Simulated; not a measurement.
# Strain response of AlAs

Computed with DFT PBE, scalar-relativistic, plane waves, PAW. (420 eV cutoff, 12×12×4 k-mesh, Gaussian smearing of 0.02 eV, no spin polarisation)

Starting point, cell and atoms relaxed:

```
CELL_PARAMETERS angstrom
4.04165 0.00000 0.00000
-2.02083 3.50017 0.00000
0.00000 0.00000 6.64117
ATOMIC_POSITIONS crystal
Al 0.33333 0.66667 0.00070
Al 0.66667 0.33333 0.50070
As 0.33333 0.66667 0.37530
As 0.66667 0.33333 0.87530
```

Deformation: shear that moves c along a by the strain times its height over the a-b plane, the cell held and the atoms relaxed, all within the symmetry that the strain leaves. Energies are extrapolated to zero smearing. Stress is positive in compression, on the Cartesian axes of the cell above. Gaps are Kohn–Sham gaps over the whole zone.

Strains computed: +1.0, +2.0, +3.0, +4.0, +6.0 %.

**Question.** At which strain does the energy stand 2.1 meV/atom over the relaxed crystal with σxx = -0.04, σyy = 0.02, σzz = 0.03, σyz = 0.00, σxz = -0.97, σxy = 0.00 GPa?

**Answer.** +3.0 %. The gap there is 1.63 eV against 1.70 unstrained.

This wurtzite form isn't the usual stable structure of the compound.

Cost: 12 of the runs behind this (inputs of 4 atoms) took 8.6 to 77 s of wall time each (median 62 s), on one thread of Arm Neoverse V1. Among them: PBE single point, 8.6 s; PBE relaxation (5 runs), 67 to 77 s each. This isn't a like-for-like benchmark. The hosts were shared, and the program was a development build.
